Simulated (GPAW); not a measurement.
# CuPd (Skaergaardite) (Pm-3m) in GPAW: further runs

One crystal, CuPd (Skaergaardite), is run at these levels: PBEsol; tasks: relaxation of cell and atoms.

All numbers are computed with GPAW 26.7.0; they aren't measurements. Logs are shortened: lines on timing, memory, paths and dates and some standing lists are left out, and cuts for length are marked. The log counts tension as positive stress, the text compression.

### 1 The structure

Symmetry: Pm-3m, No. 221, cubic system. Conventional cell: a = 2.988 Å, b = 2.988 Å, c = 2.988 Å, α = 90.00°, β = 90.00°, γ = 90.00°. Pd (site symmetry m-3m) has 8 Cu at 2.59 Å as nearest neighbours. Cu (site symmetry m-3m) is surrounded by 8 Pd at 2.59 Å.

### 2 Relaxation of cell and atoms, PBEsol

File run.py:

```python
from ase import Atoms
from ase.filters import FrechetCellFilter
from ase.io import write
from ase.optimize import BFGS
from gpaw import GPAW, PW, setup_paths

setup_paths.insert(0, '.')

atoms = Atoms(['Pd', 'Cu'],
              cell=[[2.988, 0.0, 0.0],
                    [0.0, 2.988, 0.0],
                    [0.0, 0.0, 2.988]],
              scaled_positions=[[0.5, 0.5, 0.5],
                                [0.0, 0.0, 0.0]],
              pbc=True)

calc = GPAW(mode=PW(600),
            xc='PBEsol',
            kpts={'size': (9, 9, 9), 'gamma': True},
            occupations={'name': 'fermi-dirac', 'width': 0.05},
            nbands=26,
            convergence={'density': 1e-05, 'forces': 0.0001},
            maxiter=150,
            txt='gpaw.txt')
atoms.calc = calc
opt = BFGS(FrechetCellFilter(atoms), trajectory='relax.traj', logfile='-')
done = opt.run(fmax=0.02, steps=60)
calc.write('gs.gpw')
write('result.traj', atoms)
print('Converged:', done)
print('Cell:', atoms.cell.cellpar().round(4))
print('Volume:', round(atoms.get_volume(), 4))
print(atoms.get_scaled_positions().round(5))
```

Potentials or basis: PAW data sets generated in the run's folder for this functional, pw.

Run with:

```sh
$ gpaw-setup -f PBEsol Cu Pd
$ OMP_NUM_THREADS=1 python run.py
```

gpaw.txt:

```text
__  _  _
 | _ |_)|_||  |
 |__||  | ||/\| - 26.7.0

Input parameters:
  mode=PW(ecut=600.0),
  convergence={'density': 1e-05, 'forces': 0.0001},
  kpts=MonkhorstPack(size=(9, 9, 9), gamma=True),
  maxiter=150,
  nbands=26,
  occupations=Occupations(name='fermi-dirac', width=0.05),
  xc=XC(name='PBEsol')

Diagonalizing LCAO Hamiltonian
Converting LCAO to pw mode
   .------.
  /|      |
 * |      |
 | |  Pd  |
 | .------.
 |/      /
 Cu-----*

Atoms  # Å, Bohr magnetons
|   | symbol |        x |        y |        z |    initial magnetic moments |
|---|--------|----------|----------|----------|-----------------------------|
| 0 |     Pd | 1.494000 | 1.494000 | 1.494000 | ( 0.0000,  0.0000,  0.0000) |
| 1 |     Cu | 0.000000 | 0.000000 | 0.000000 | ( 0.0000,  0.0000,  0.0000) |

Unit cell  # Å
| periodic |        x |        y |        z |  lengths |    angles |
|----------|----------|----------|----------|----------|-----------|
|      yes | 2.988000 | 0.000000 | 0.000000 | 2.988000 | 90.000000 |
|      yes | 0.000000 | 2.988000 | 0.000000 | 2.988000 | 90.000000 |
|      yes | 0.000000 | 0.000000 | 2.988000 | 2.988000 | 90.000000 |

Number of symmetries: 48
Symmetry operations  # r_c * U_cc + t_c -> r_c
|    | kind |            matrix            |
|----|------|------------------------------|
|  0 |  E   |  1, 0, 0,  0, 1, 0,  0, 0, 1 |
|  1 |  σ   |  1, 0, 0,  0, 1, 0,  0, 0,-1 |
|  2 |  σ   |  1, 0, 0,  0, 0, 1,  0, 1, 0 |
|  3 |  C4  |  1, 0, 0,  0, 0, 1,  0,-1, 0 |
|  4 |  C4  |  1, 0, 0,  0, 0,-1,  0, 1, 0 |
|  5 |  σ   |  1, 0, 0,  0, 0,-1,  0,-1, 0 |
|  6 |  σ   |  1, 0, 0,  0,-1, 0,  0, 0, 1 |
|  7 |  C2  |  1, 0, 0,  0,-1, 0,  0, 0,-1 |
|  8 |  σ   |  0, 1, 0,  1, 0, 0,  0, 0, 1 |
|  9 |  C2  |  0, 1, 0,  1, 0, 0,  0, 0,-1 |
| 10 |  C3  |  0, 1, 0,  0, 0, 1,  1, 0, 0 |
| 11 |  S6  |  0, 1, 0,  0, 0, 1, -1, 0, 0 |
| 12 |  S6  |  0, 1, 0,  0, 0,-1,  1, 0, 0 |
| 13 |  C3  |  0, 1, 0,  0, 0,-1, -1, 0, 0 |
| 14 |  C4  |  0, 1, 0, -1, 0, 0,  0, 0, 1 |
| 15 |  S4  |  0, 1, 0, -1, 0, 0,  0, 0,-1 |
| 16 |  C3  |  0, 0, 1,  1, 0, 0,  0, 1, 0 |
| 17 |  S6  |  0, 0, 1,  1, 0, 0,  0,-1, 0 |
| 18 |  σ   |  0, 0, 1,  0, 1, 0,  1, 0, 0 |
| 19 |  C4  |  0, 0, 1,  0, 1, 0, -1, 0, 0 |
| 20 |  C2  |  0, 0, 1,  0,-1, 0,  1, 0, 0 |
| 21 |  S4  |  0, 0, 1,  0,-1, 0, -1, 0, 0 |
| 22 |  S6  |  0, 0, 1, -1, 0, 0,  0, 1, 0 |
| 23 |  C3  |  0, 0, 1, -1, 0, 0,  0,-1, 0 |
| 24 |  S6  |  0, 0,-1,  1, 0, 0,  0, 1, 0 |
| 25 |  C3  |  0, 0,-1,  1, 0, 0,  0,-1, 0 |
| 26 |  C4  |  0, 0,-1,  0, 1, 0,  1, 0, 0 |
| 27 |  σ   |  0, 0,-1,  0, 1, 0, -1, 0, 0 |
| 28 |  S4  |  0, 0,-1,  0,-1, 0,  1, 0, 0 |
| 29 |  C2  |  0, 0,-1,  0,-1, 0, -1, 0, 0 |
| 30 |  C3  |  0, 0,-1, -1, 0, 0,  0, 1, 0 |
| 31 |  S6  |  0, 0,-1, -1, 0, 0,  0,-1, 0 |
| 32 |  C4  |  0,-1, 0,  1, 0, 0,  0, 0, 1 |
| 33 |  S4  |  0,-1, 0,  1, 0, 0,  0, 0,-1 |
[... 181 lines left out ...]
Fermi level: 8.210
Eigenvalues  # (at kpt = [0.000, 0.000, 0.000])
| band index |      eig [eV] | occ [0-2] |
|------------|---------------|-----------|
|          0 |       -41.231 |     2.000 |
|        ... |               |           |
|          6 |         5.798 |     2.000 |
|          7 |         5.798 |     2.000 |
|          8 |         5.798 |     2.000 |
|          9 |         7.115 |     2.000 |
|         10 |         7.115 |     2.000 |
|         11 |         8.100 |     1.797 |
[... 8 lines left out ...]
|         20 |        30.655 |     0.000 |
|         21 |        30.655 |     0.000 |
|        ... |               |           |
|         25 |        39.234 |     0.000 |

No gap
No difference between direct/indirect transitions

Stress tensor  # eV/Ang^3
|        x |        y |        z |
|----------|----------|----------|
| 0.021409 | 0.000000 | 0.000000 |
| 0.000000 | 0.021409 | 0.000000 |
| 0.000000 | 0.000000 | 0.021409 |

Forces  # eV/Ang
|        x |        y |        z |
|----------|----------|----------|
|  0.00000 |  0.00000 |  0.00000 |  # Pd   0
| -0.00000 | -0.00000 | -0.00000 |  # Cu   1

Interpolating wave functions to new cell
   .------.
  /|      |
 * |      |
 | |  Pd  |
 | .------.
 |/      /
 Cu-----*

Atoms  # Å, Bohr magnetons
|   | symbol |         x |         y |         z |    initial magnetic moments |
|---|--------|-----------|-----------|-----------|-----------------------------|
| 0 |     Pd |  1.490956 |  1.490956 |  1.490956 | ( 0.0000,  0.0000,  0.0000) |
| 1 |     Cu | -0.000000 | -0.000000 | -0.000000 | ( 0.0000,  0.0000,  0.0000) |

Unit cell  # Å
| periodic |        x |        y |        z |  lengths |    angles |
|----------|----------|----------|----------|----------|-----------|
|      yes | 2.981911 | 0.000000 | 0.000000 | 2.981911 | 90.000000 |
|      yes | 0.000000 | 2.981911 | 0.000000 | 2.981911 | 90.000000 |
|      yes | 0.000000 | 0.000000 | 2.981911 | 2.981911 | 90.000000 |

Number of symmetries: 48
Symmetry operations  # r_c * U_cc + t_c -> r_c
|    | kind |            matrix            |
|----|------|------------------------------|
|  0 |  E   |  1, 0, 0,  0, 1, 0,  0, 0, 1 |
|  1 |  σ   |  1, 0, 0,  0, 1, 0,  0, 0,-1 |
|  2 |  σ   |  1, 0, 0,  0, 0, 1,  0, 1, 0 |
|  3 |  C4  |  1, 0, 0,  0, 0, 1,  0,-1, 0 |
|  4 |  C4  |  1, 0, 0,  0, 0,-1,  0, 1, 0 |
|  5 |  σ   |  1, 0, 0,  0, 0,-1,  0,-1, 0 |
|  6 |  σ   |  1, 0, 0,  0,-1, 0,  0, 0, 1 |
|  7 |  C2  |  1, 0, 0,  0,-1, 0,  0, 0,-1 |
|  8 |  σ   |  0, 1, 0,  1, 0, 0,  0, 0, 1 |
|  9 |  C2  |  0, 1, 0,  1, 0, 0,  0, 0,-1 |
| 10 |  C3  |  0, 1, 0,  0, 0, 1,  1, 0, 0 |
| 11 |  S6  |  0, 1, 0,  0, 0, 1, -1, 0, 0 |
| 12 |  S6  |  0, 1, 0,  0, 0,-1,  1, 0, 0 |
| 13 |  C3  |  0, 1, 0,  0, 0,-1, -1, 0, 0 |
| 14 |  C4  |  0, 1, 0, -1, 0, 0,  0, 0, 1 |
| 15 |  S4  |  0, 1, 0, -1, 0, 0,  0, 0,-1 |
| 16 |  C3  |  0, 0, 1,  1, 0, 0,  0, 1, 0 |
| 17 |  S6  |  0, 0, 1,  1, 0, 0,  0,-1, 0 |
| 18 |  σ   |  0, 0, 1,  0, 1, 0,  1, 0, 0 |
| 19 |  C4  |  0, 0, 1,  0, 1, 0, -1, 0, 0 |
| 20 |  C2  |  0, 0, 1,  0,-1, 0,  1, 0, 0 |
| 21 |  S4  |  0, 0, 1,  0,-1, 0, -1, 0, 0 |
| 22 |  S6  |  0, 0, 1, -1, 0, 0,  0, 1, 0 |
| 23 |  C3  |  0, 0, 1, -1, 0, 0,  0,-1, 0 |
| 24 |  S6  |  0, 0,-1,  1, 0, 0,  0, 1, 0 |
| 25 |  C3  |  0, 0,-1,  1, 0, 0,  0,-1, 0 |
| 26 |  C4  |  0, 0,-1,  0, 1, 0,  1, 0, 0 |
| 27 |  σ   |  0, 0,-1,  0, 1, 0, -1, 0, 0 |
| 28 |  S4  |  0, 0,-1,  0,-1, 0,  1, 0, 0 |
| 29 |  C2  |  0, 0,-1,  0,-1, 0, -1, 0, 0 |
| 30 |  C3  |  0, 0,-1, -1, 0, 0,  0, 1, 0 |
| 31 |  S6  |  0, 0,-1, -1, 0, 0,  0,-1, 0 |
| 32 |  C4  |  0,-1, 0,  1, 0, 0,  0, 0, 1 |
| 33 |  S4  |  0,-1, 0,  1, 0, 0,  0, 0,-1 |
[... 180 lines left out ...]
Fermi level: 8.299
Eigenvalues  # (at kpt = [0.000, 0.000, 0.000])
| band index |      eig [eV] | occ [0-2] |
|------------|---------------|-----------|
|          0 |       -41.156 |     2.000 |
|        ... |               |           |
|          6 |         5.866 |     2.000 |
|          7 |         5.866 |     2.000 |
|          8 |         5.866 |     2.000 |
|          9 |         7.195 |     2.000 |
|         10 |         7.195 |     2.000 |
|         11 |         8.190 |     1.795 |
[... 8 lines left out ...]
|         20 |        30.784 |     0.000 |
|         21 |        30.784 |     0.000 |
|        ... |               |           |
|         25 |        39.424 |     0.000 |

No gap
No difference between direct/indirect transitions

Stress tensor  # eV/Ang^3
|         x |         y |        z |
|-----------|-----------|----------|
|  0.015060 | -0.000000 | 0.000000 |
| -0.000000 |  0.015060 | 0.000000 |
|  0.000000 |  0.000000 | 0.015060 |

Forces  # eV/Ang
|       x |       y |       z |
|---------|---------|---------|
| 0.00000 | 0.00000 | 0.00000 |  # Pd   0
| 0.00000 | 0.00000 | 0.00000 |  # Cu   1

Interpolating wave functions to new cell

           Pd

       Cu

Atoms  # Å, Bohr magnetons
|   | symbol |         x |         y |        z |    initial magnetic moments |
|---|--------|-----------|-----------|----------|-----------------------------|
| 0 |     Pd |  1.483906 |  1.483906 | 1.483906 | ( 0.0000,  0.0000,  0.0000) |
| 1 |     Cu | -0.000000 | -0.000000 | 0.000000 | ( 0.0000,  0.0000,  0.0000) |

Unit cell  # Å
| periodic |         x |        y |         z |  lengths |    angles |
|----------|-----------|----------|-----------|----------|-----------|
|      yes |  2.967811 | 0.000000 | -0.000000 | 2.967811 | 90.000000 |
|      yes |  0.000000 | 2.967811 |  0.000000 | 2.967811 | 90.000000 |
|      yes | -0.000000 | 0.000000 |  2.967811 | 2.967811 | 90.000000 |

Number of symmetries: 48
Symmetry operations  # r_c * U_cc + t_c -> r_c
|    | kind |            matrix            |
|----|------|------------------------------|
|  0 |  E   |  1, 0, 0,  0, 1, 0,  0, 0, 1 |
|  1 |  σ   |  1, 0, 0,  0, 1, 0,  0, 0,-1 |
|  2 |  σ   |  1, 0, 0,  0, 0, 1,  0, 1, 0 |
|  3 |  C4  |  1, 0, 0,  0, 0, 1,  0,-1, 0 |
|  4 |  C4  |  1, 0, 0,  0, 0,-1,  0, 1, 0 |
|  5 |  σ   |  1, 0, 0,  0, 0,-1,  0,-1, 0 |
|  6 |  σ   |  1, 0, 0,  0,-1, 0,  0, 0, 1 |
|  7 |  C2  |  1, 0, 0,  0,-1, 0,  0, 0,-1 |
|  8 |  σ   |  0, 1, 0,  1, 0, 0,  0, 0, 1 |
|  9 |  C2  |  0, 1, 0,  1, 0, 0,  0, 0,-1 |
| 10 |  C3  |  0, 1, 0,  0, 0, 1,  1, 0, 0 |
| 11 |  S6  |  0, 1, 0,  0, 0, 1, -1, 0, 0 |
| 12 |  S6  |  0, 1, 0,  0, 0,-1,  1, 0, 0 |
| 13 |  C3  |  0, 1, 0,  0, 0,-1, -1, 0, 0 |
| 14 |  C4  |  0, 1, 0, -1, 0, 0,  0, 0, 1 |
| 15 |  S4  |  0, 1, 0, -1, 0, 0,  0, 0,-1 |
| 16 |  C3  |  0, 0, 1,  1, 0, 0,  0, 1, 0 |
| 17 |  S6  |  0, 0, 1,  1, 0, 0,  0,-1, 0 |
| 18 |  σ   |  0, 0, 1,  0, 1, 0,  1, 0, 0 |
| 19 |  C4  |  0, 0, 1,  0, 1, 0, -1, 0, 0 |
| 20 |  C2  |  0, 0, 1,  0,-1, 0,  1, 0, 0 |
| 21 |  S4  |  0, 0, 1,  0,-1, 0, -1, 0, 0 |
| 22 |  S6  |  0, 0, 1, -1, 0, 0,  0, 1, 0 |
| 23 |  C3  |  0, 0, 1, -1, 0, 0,  0,-1, 0 |
| 24 |  S6  |  0, 0,-1,  1, 0, 0,  0, 1, 0 |
| 25 |  C3  |  0, 0,-1,  1, 0, 0,  0,-1, 0 |
| 26 |  C4  |  0, 0,-1,  0, 1, 0,  1, 0, 0 |
| 27 |  σ   |  0, 0,-1,  0, 1, 0, -1, 0, 0 |
| 28 |  S4  |  0, 0,-1,  0,-1, 0,  1, 0, 0 |
| 29 |  C2  |  0, 0,-1,  0,-1, 0, -1, 0, 0 |
| 30 |  C3  |  0, 0,-1, -1, 0, 0,  0, 1, 0 |
| 31 |  S6  |  0, 0,-1, -1, 0, 0,  0,-1, 0 |
| 32 |  C4  |  0,-1, 0,  1, 0, 0,  0, 0, 1 |
| 33 |  S4  |  0,-1, 0,  1, 0, 0,  0, 0,-1 |
[... 180 lines left out ...]
Fermi level: 8.508
Eigenvalues  # (at kpt = [0.000, 0.000, 0.000])
| band index |      eig [eV] | occ [0-2] |
|------------|---------------|-----------|
|          0 |       -40.980 |     2.000 |
|        ... |               |           |
|          6 |         6.025 |     2.000 |
|          7 |         6.025 |     2.000 |
|          8 |         6.025 |     2.000 |
|          9 |         7.382 |     2.000 |
|         10 |         7.382 |     2.000 |
|         11 |         8.401 |     1.790 |
[... 8 lines left out ...]
|         20 |        31.084 |     0.000 |
|         21 |        31.084 |     0.000 |
|        ... |               |           |
|         25 |        39.863 |     0.000 |

No gap
No difference between direct/indirect transitions

Stress tensor  # eV/Ang^3
|         x |         y |         z |
|-----------|-----------|-----------|
| -0.000569 |  0.000000 |  0.000000 |
|  0.000000 | -0.000569 |  0.000000 |
|  0.000000 |  0.000000 | -0.000569 |

Forces  # eV/Ang
|       x |       y |       z |
|---------|---------|---------|
| 0.00000 | 0.00000 | 0.00000 |  # Pd   0
| 0.00000 | 0.00000 | 0.00000 |  # Cu   1

# Writing to gs.gpw (mode='')
```

Run time: 49 s. Hardware: 1 thread of Arm Neoverse V2, shared host; peak memory 0.17 GiB.

Results:

* Free energy: -9.0433 eV
* Relaxed volume: 13.07 Å³/atom
* Relaxed cell: a = 2.968 Å, b = 2.968 Å, c = 2.968 Å, α = 90.00°, β = 90.00°, γ = 90.00°
* Space group after relaxing (to 0.05 Å): Pm-3m (No. 221)
* Energy gained by relaxing: 2.7 meV/atom
* Ionic steps: 3
* Pressure after relaxing: 0.1 GPa
* Band gap on the k mesh: none (metal or under the smearing width)

The path:
```
step  energy change (eV)  largest force (eV/Å)  pressure (GPa)  volume (Å³)
   1              0.0000                0.0000           -3.43        26.68
   2             -0.0029                0.0000           -2.41        26.51
   3             -0.0055                0.0000            0.09        26.14
```

Final structure:
```cif
data_structure
_symmetry_space_group_name_H-M 'P 1'
_symmetry_Int_Tables_number 1
_cell_length_a 2.9678
_cell_length_b 2.9678
_cell_length_c 2.9678
_cell_angle_alpha 90.000
_cell_angle_beta 90.000
_cell_angle_gamma 90.000
_cell_volume 26.14
loop_
_atom_site_label
_atom_site_type_symbol
_atom_site_fract_x
_atom_site_fract_y
_atom_site_fract_z
_atom_site_occupancy
Pd1 Pd 0.50000 0.50000 0.50000 1
Cu1 Cu 0.00000 0.00000 0.00000 1
```

Levels at points of the mesh, in eV from the Fermi level:
```csv
k point,band 10,band 11,band 12,band 13,band 14,band 15,band 16,band 17,band 18,band 19
"(0.00, 0.00, 0.00)",-1.13,-1.13,-0.11,-0.11,-0.11,9.06,9.06,9.06,16.16,16.16
```

Caveat: with these Cu and Au data sets, volumes or pressures lay over 1.5 % or 2 GPa off other programs in two to four cells of ten; the real-space grid changes only in steps as the cell moves.

### 3 Relaxation of cell and atoms, PBEsol, target pressure 2 GPa, at which the enthalpy is minimised

Changes to run.py since step 2:

```diff
@@ -4,2 +4,3 @@
 from ase.optimize import BFGS
+from ase.units import GPa
 from gpaw import GPAW, PW, setup_paths
@@ -25,3 +26,3 @@
 atoms.calc = calc
-opt = BFGS(FrechetCellFilter(atoms), trajectory='relax.traj', logfile='-')
+opt = BFGS(FrechetCellFilter(atoms, scalar_pressure=2 * GPa), trajectory='relax.traj', logfile='-')
 done = opt.run(fmax=0.02, steps=60)
```

Potentials or basis: PAW data sets generated in the run's folder for this functional, pw.

Run with:

```sh
$ gpaw-setup -f PBEsol Cu Pd
$ OMP_NUM_THREADS=1 python run.py
```

Wall time 50 s (1 thread of Arm Neoverse V2, shared host); peak memory 0.17 GiB.

It converged, with:

```
Free energy                                            : -9.0409 eV
Relaxed volume                                         : 12.92 Å³/atom
Relaxed cell                                           : a = 2.957 Å, b = 2.957 Å, c = 2.957 Å, α = 90.00°, β = 90.00°, γ = 90.00°
Space group after relaxing (to 0.05 Å)                 : Pm-3m (No. 221)
Energy change on relaxing (the enthalpy is what falls) : -1.6 meV/atom
Ionic steps                                            : 3
Pressure after relaxing                                : 2.2 GPa
Band gap on the k mesh                                 : none (metal or under the smearing width)
```

The path:
| step | energy change (eV) | largest force (eV/Å) | pressure (GPa) | volume (Å³) |
| --- | --- | --- | --- | --- |
| 1 | 0.0000 | 0.0000 | -3.43 | 26.68 |
| 2 | -0.0041 | 0.0000 | -1.80 | 26.42 |
| 3 | -0.0033 | 0.0000 | 2.21 | 25.85 |

Final structure:
```xyz
2
Lattice="2.9567 0.0000 0.0000 0.0000 2.9567 0.0000 0.0000 0.0000 2.9567" Properties=species:S:1:pos:R:3 pbc="T T T"
Pd    1.4783    1.4783    1.4783
Cu    0.0000    0.0000    0.0000
```

Levels at points of the mesh, in eV from the Fermi level:
```tsv
k point	band 12	band 13	band 14	band 15	band 16	band 17
(0.00, 0.00, 0.00)	-0.11	-0.11	-0.11	9.11	9.11	9.11
```

Caveat: with these Cu and Au data sets, volumes or pressures lay over 1.5 % or 2 GPa off other programs in two to four cells of ten; the real-space grid changes only in steps as the cell moves.

(Continued in part 2 of 2.)
